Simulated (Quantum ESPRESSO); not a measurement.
HfS2:

```xyz
3
Lattice="3.6397 0.0000 0.0000 -1.8198 3.1520 0.0000 0.0000 0.0000 6.0556" Properties=species:S:1:pos:R:3 pbc="T T T"
Hf    0.0000    0.0000    0.0000
S     0.0000    2.1014    1.4294
S     1.8198    1.0507    4.6262
```

The cell is a database's computed one.

| Quantity | Value |
| --- | --- |
| Program | Quantum ESPRESSO 7.5 |
| Task | phonons |
| Functional | LDA |
| Potentials or basis | PseudoDojo 0.4.1 SR LDA standard |
| Cutoff | 789 eV |
| Density cutoff | 3157 eV |
| k mesh | 6 × 6 × 4, shifted |
| Occupations | fermi-dirac, width 0.05 eV |
| Spin | no spin polarisation |
| Form of the LDA correlation | PW92 |
| Mixing beta | 0.5 |
| Most SCF iterations | 120 |
| SCF threshold | 6e-10 Ry |

The atoms were relaxed first, and the response was taken there.

The first run showed a gap, so the response started from a second, tighter run with fixed occupations.

Which optical modes does the crystal have at the zone centre, and which show in infrared and Raman spectra?

The optical modes are Eu + Eg + A2u + A1g. Infrared active: Eu + A2u. Raman active: Eg + A1g.

Optical modes at Γ, degenerate ones joined, polar ones without the macroscopic field:
| cm⁻¹ | components | symmetry | active in | IR intensity, summed ((D/Å)²/amu) |
| --- | --- | --- | --- | --- |
| 138 | 2 | Eu | IR | 56.46 |
| 261 | 2 | Eg | Raman | 0.00 |
| 293 | 1 | A2u | IR | 1.46 |
| 314 | 1 | A1g | Raman | 0.00 |

Caveat: the cell is more than 3 GPa from zero pressure, which shifts response properties.

The LDA phonon run behind this took 7.5 min of wall time on one thread of AMD EPYC 7R13 (Zen 3). The host was shared with other jobs.
